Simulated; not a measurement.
Input and command of a calculation (plane waves; scalar-relativistic PAW potentials unless the input names others):

```yaml
crystal:
  lattice:
    - [3.86549234, 0.0, 0.0]
    - [0.0, 3.86549234, 0.0]
    - [0.0, 0.0, 5.45560781]
  atoms:
    - { symbol: ALx, position: [0.5, 0.5, 0.5] }
    - { symbol: Ga, position: [0.0, 0.0, 0.0] }
    - { symbol: P, position: [0.0, 0.5, 0.2503912] }
    - { symbol: P, position: [0.5, 0.0, 0.7496088] }
basis:
  ecutwfc: 420
kpoints:
  mp_grid: { grid: [8, 8, 6] }
hamiltonian:
  xc: pbe
scf:
  occupations: { method: gaussian, width: 0.02 }
  max_iter: 100
output:
  forces: true
  eigenvalues: true
  stress: true
```

```bash
dft run input.yaml --threads 1 --pin off --max-ram 2560MiB --backend cpu --events-out ev --progress --plain --runs-dir out
```

**Question.** What will the program do with this input?

**Answer.** The program refuses it, because of an unknown element (crystal.atoms[0].symbol: "Al" → "ALx"). With the sound run's settings it is accepted.

Abridged log:
```
Error: YAML parse error: error: line 7 column 17: `ALx` is not an element symbol (H … Og, case-exact)
 --> <input>:7:17
  |
5 |     - [0.0, 0.0, 5.45560781]
6 |   atoms:
7 |     - { symbol: ALx, position: [0.5, 0.5, 0.5] }
  |                 ^ `ALx` is not an element symbol (H … Og, case-exact)
8 |     - { symbol: Ga, position: [0.0, 0.0, 0.0] }
9 |     - { symbol: P, position: [0.0, 0.5, 0.2503912] }
  |
```